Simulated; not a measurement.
All numbers below come from DFT PBE, scalar-relativistic, plane waves, PAW. Cutoff 420 eV, Γ-centred meshes of about 0.25 Å⁻¹ or finer for metals and 0.3 Å⁻¹ for insulators (2π included), Gaussian smearing. No spin polarisation. Cell and atoms relax within the symmetry of the start, first on a coarse mesh.

One candidate of a structure search for CaGaN was a random cell (R3m), with a guessed size:

```
CELL_PARAMETERS angstrom
1.98283 1.14479 3.84582
-1.98283 1.14479 3.84582
0.00000 -2.28958 3.84582
ATOMIC_POSITIONS crystal
Ca 0.14135 0.14135 0.14135
Ga 0.56103 0.56103 0.56103
N 0.92130 0.92130 0.92130
```

Task: What does it relax into?

Result: It goes from R3m at 17.5 Å³/atom to R3m at 16.1 Å³/atom. Conventional cell: a = 3.324 Å, c = 15.155 Å. Around Ca lie 3 N at 2.38 Å, 6 Ga at 3.12–3.22 Å and 6 Ca at 3.32 Å; Ga is surrounded by 3 N at 2.19 Å and 6 Ca at 3.12–3.22 Å; N is surrounded by 3 Ga at 2.19 Å and 3 Ca at 2.38 Å.

```cif
data_structure
_symmetry_space_group_name_H-M 'R3m:H'
_symmetry_Int_Tables_number 160
_cell_length_a 3.3238
_cell_length_b 3.3238
_cell_length_c 15.1555
_cell_angle_alpha 90.000
_cell_angle_beta 90.000
_cell_angle_gamma 120.000
_cell_volume 145.00
loop_
_atom_site_label
_atom_site_type_symbol
_atom_site_symmetry_multiplicity
_atom_site_Wyckoff_symbol
_atom_site_fract_x
_atom_site_fract_y
_atom_site_fract_z
_atom_site_occupancy
Ca1 Ca 3 a 0.66667 0.33333 0.21054 1
Ga1 Ga 3 a 0.33333 0.66667 0.04809 1
N1 N 3 a 0.00000 0.00000 0.11768 1
```

Task: Compare it with the best structure found for CaGaN at this level.

Result: It lies 199 meV/atom above the lowest cell, into which a cell as deposited in COD also relaxes. Space group P4/nmm (No. 129), tetragonal, a = 3.590 Å, c = 7.566 Å. Ca is surrounded by 5 N at 2.41–2.54 Å, 5 Ga at 3.25–3.29 Å and 8 Ca at 3.39–3.59 Å; Ga has 1 N at 1.86 Å, 4 Ga at 2.83 Å and 5 Ca at 3.25–3.29 Å; around N lie 1 Ga at 1.86 Å and 5 Ca at 2.41–2.54 Å. Counting N atoms around Ca and Ga (those within 1.25 times the shortest such distance or 1.15 times the sum of covalent radii), the guess's end has Ca 3, Ga 3 and the lowest cell has Ca 5, Ga 1. The lowest cell has 16.3 Å³/atom and no gap on its mesh, against a gap of 1.37 eV for the guess's end.

Kohn–Sham gaps at this level usually fall short of measured ones. The guess's end is held by its symmetry and can be a saddle point. Forms with larger cells weren't tried and may lie lower. Some structure types and database cells were kept out of the candidates from the start, so a known form may be missing.

Time and hardware: 5 of the runs behind this (PBE cell relaxation; inputs of 3 to 6 atoms) took 25 to 75 s of wall time each (median 47 s), on one thread of Arm Neoverse V2. Launch command: `dft run input.yaml --threads 1 --pin off --max-ram 2560MiB --backend cpu --events-out ev --progress --plain --runs-dir out`. The hosts were shared, so the times are rough. The program was a development build.
